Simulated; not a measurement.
## BePd: checking dH/dP = V

Method: DFT PBEsol, scalar-relativistic, plane waves, PAW. Settings: 420 eV cutoff, 14×14×14 k-mesh, Gaussian smearing of 0.10 eV, no spin polarisation.

The relaxed crystal:

```yaml
crystal:
  lattice:
    - [2.79764, 0.00000, 0.00000]
    - [0.00000, 2.79764, 0.00000]
    - [0.00000, 0.00000, 2.79764]
  atoms:
    - { symbol: Be, position: [0.00000, 0.00000, 0.00000] }
    - { symbol: Pd, position: [0.50000, 0.50000, 0.50000] }
```

Cell and atoms were relaxed at each target pressure within the start's symmetry (Pm-3m), at zero temperature; other phases can be more stable under pressure. H = E + PV with P the target; E is the free energy at the smearing used, whose derivative the pressure is, per atom and counted from zero pressure. The mesh named is that at zero pressure; some other pressures ran on another.

```
P (GPa) V (Å³/atom) E − E0 (meV) H − H0 (meV)
      0       10.948           0.0           0.0
      3       10.783           1.5         203.4
      8       10.537           9.8         536.0
     15       10.238          31.0         989.6
     30        9.716         103.2        1922.4
     60        8.969         308.8        3667.5
```

Q: Thermodynamics gives dH/dP = V along a relaxed path. Integrate V over P by the trapezoid rule and compare with the computed enthalpies.

A: With 1 eV/Å³ = 160.22 GPa, each step adds the mean volume times ΔP / 160.22:
| P (GPa) | ∫V dP (meV) | H − H0 (meV) | difference (meV) |
| --- | --- | --- | --- |
| 3 | 203.5 | 203.4 | 0.0 |
| 8 | 536.1 | 536.0 | 0.1 |
| 15 | 990.0 | 989.6 | 0.4 |
| 30 | 1924.1 | 1922.4 | 1.6 |
| 60 | 3673.4 | 3667.5 | 5.8 |

V(P) curves upward, so the trapezoid rule runs high; integrating a smooth curve through the same points (P as a polynomial of degree 4 in ln V) puts that excess at about 6.1 meV at 60 GPa, against the 5.8 meV found.

Q: At 60 GPa, how much of the enthalpy change is stored energy and how much is the PV term?

A: E rises by 309 meV/atom and PV is 60 × 8.969 / 160.22 = 3359 meV/atom, so PV makes 92 % of ΔH. So between rival structures at high pressure a small difference in volume can outweigh the difference in energy: 1 % of this volume is worth 33.6 meV/atom at this pressure.

Q: What bulk modulus do the lowest pressures give?

A: From the pressures that the runs reached, -3.01 GPa (11.128 Å³) and 2.99 GPa (10.783 Å³), B = −ΔP/Δln V = 6.00 / 0.0314 = 191 GPa, a mean over that range.

Run times: 7 of the runs behind this (inputs of 2 atoms) took 6 to 10 s of wall time each (median 9.2 s), on one thread of Arm Neoverse V1. Of these: PBEsol cell relaxation, 10 s. Launch command of the longest: `dft run input.yaml --threads 1 --pin off --max-ram 2560MiB --backend cpu --events-out ev --progress --plain --runs-dir out`. The hosts were shared with other jobs. The program was a development build.
